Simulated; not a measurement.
## Point defect: N on an O site in Ta2O5

All numbers below come from an electronic-structure code, DFT PBEsol, scalar-relativistic, plane waves, PAW. Run with 420 eV cutoff, 2×2×2 k-mesh, Gaussian smearing of 0.01 eV, collinear spin.

Host crystal, relaxed:

```
Ta O
1.0
     3.83938    0.00000   -0.02739
     0.00000    3.85982    0.00000
    -1.86453    0.00000    6.51732
Ta O
2 5
Direct
  0.64637 0.00000 0.79215
  0.35363 0.00000 0.20785
  0.65055 0.50000 0.79907
  0.34945 0.50000 0.20093
  0.18550 0.00000 0.87029
  0.81450 0.00000 0.12971
  0.50000 0.00000 0.50000
```

Supercell of 28 atoms, rows in host cell vectors: 2 0 0; 0 2 0; 0 -1 1. Atoms relax at the host's cell, keeping the symmetry that the supercell leaves at the site. The cell is small, so energies carry finite-size errors of tenths of an eV. The host's Kohn–Sham gap is 2.16 eV. Atoms are taken from and returned to the elements' standard states.

Spin-orbit coupling is left out, which matters for the bands and energies of heavy elements.

Defect: N on an O site set at (0.651, 0.500, 0.799) of the host cell. Before relaxation its nearest neighbours are 2 Ta at 1.93 Å.

```tsv
charge	E_f at the valence band top (eV)	moment (μB)	largest move (Å)	atoms near the site
0	5.26	1.00	0.32	2 Ta at 1.99 Å, 2 O at 2.59 Å, 2 O at 2.71 Å, 2 O at 3.00 Å
```

Time and hardware: 5 of the runs behind this took 1.2 s to 6.8 min of wall time each (median 4.8 s), on 1 to 4 threads of Arm Neoverse V1 (where recorded). Of these: PBEsol single point, 8.7 s on 4 threads; PBEsol relaxation, 6.8 min on 4 threads. Each time covers all that its run computed. Some machines were shared, and the program was a development build.
